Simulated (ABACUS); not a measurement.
Crystal: PbI2.

```
Pb I
1.0
     4.55500    0.00000    0.00000
    -2.27750    3.94475    0.00000
     0.00000    0.00000    6.97700
Pb I
1 2
Cartesian
  0.0000 0.0000 0.0000
  2.2775 1.3149 5.1281
  0.0000 2.6298 1.8489
```

| Property | Result |
| --- | --- |
| Program | ABACUS 3.10.1 |
| Task | relaxation of cell and atoms |
| Functional | PBE |
| Potentials or basis | unnamed-code NC PBE |
| Cutoff | 1361 eV |
| Density cutoff | 5442 eV |
| Basis | DZP LCAO (the cutoffs set its grid) |
| k mesh | 6 × 6 × 4 |
| Occupations | fermi-dirac, width 0.05 eV |
| Spin | no spin polarisation |

At the start: pressure 1.6 GPa; volume 41.79 Å³/atom.

Task: How do energy, volume and symmetry change on relaxing?

Result: Over 17 steps the energy falls by 20.6 meV/atom and the volume is 41.52 Å³/atom (-0.6 %); space group P-3m1 (No. 164, to 0.05 Å).

The path:
| step | energy change (eV) | largest force (eV/Å) | pressure (GPa) | volume (Å³) |
| --- | --- | --- | --- | --- |
| 1 | 0.0000 | 0.5278 | 1.59 | 125.36 |
| 2 | -0.0322 | 0.0318 | -0.73 | 133.34 |
| 3 | -0.0372 | 0.1564 | -0.17 | 131.11 |
| 4 | -0.0404 | 0.1475 | -0.15 | 130.53 |
| 5 | -0.0487 | 0.1188 | -0.11 | 128.82 |
| 6 | -0.0509 | 0.1225 | -0.04 | 128.13 |
| 7 | -0.0558 | 0.1310 | 0.19 | 126.08 |
| 8 | -0.0573 | 0.0687 | -0.10 | 126.93 |
| 9 | -0.0573 | 0.0567 | -0.15 | 127.09 |
| 10 | -0.0584 | 0.0499 | -0.14 | 126.76 |
| 11 | -0.0607 | 0.0279 | -0.08 | 125.75 |
| 12 | -0.0608 | 0.0491 | 0.04 | 125.27 |
| 13 | -0.0608 | 0.0452 | 0.02 | 125.35 |
| 14 | -0.0611 | 0.0335 | -0.01 | 125.31 |
| 15 | -0.0616 | 0.0017 | -0.10 | 125.18 |
| 16 | -0.0617 | 0.0013 | -0.07 | 125.01 |
| 17 | -0.0618 | 0.0094 | 0.02 | 124.55 |

Final structure:
```
Pb I
1.0
     4.60478    0.00000    0.00000
    -2.30239    3.98786    0.00000
     0.00000    0.00000    6.78277
Pb I
1 2
Direct
  0.00000 0.00000 0.00000
  0.66667 0.33333 0.71724
  0.33333 0.66667 0.28276
```

Caveat: the atomic orbitals were generated for these runs and aren't a published set; this functional lacks dispersion, which binds the layers, so the pressure and a relaxed spacing across them are unreliable; the basis of atomic orbitals isn't converged, which shifts pressures, moduli and gaps.

The PBE cell relaxation behind this (3 atoms in its input) took 54 s (wall time) on 4 MPI ranks of Intel Xeon 6975P-C (Granite Rapids). The host was shared with other jobs.
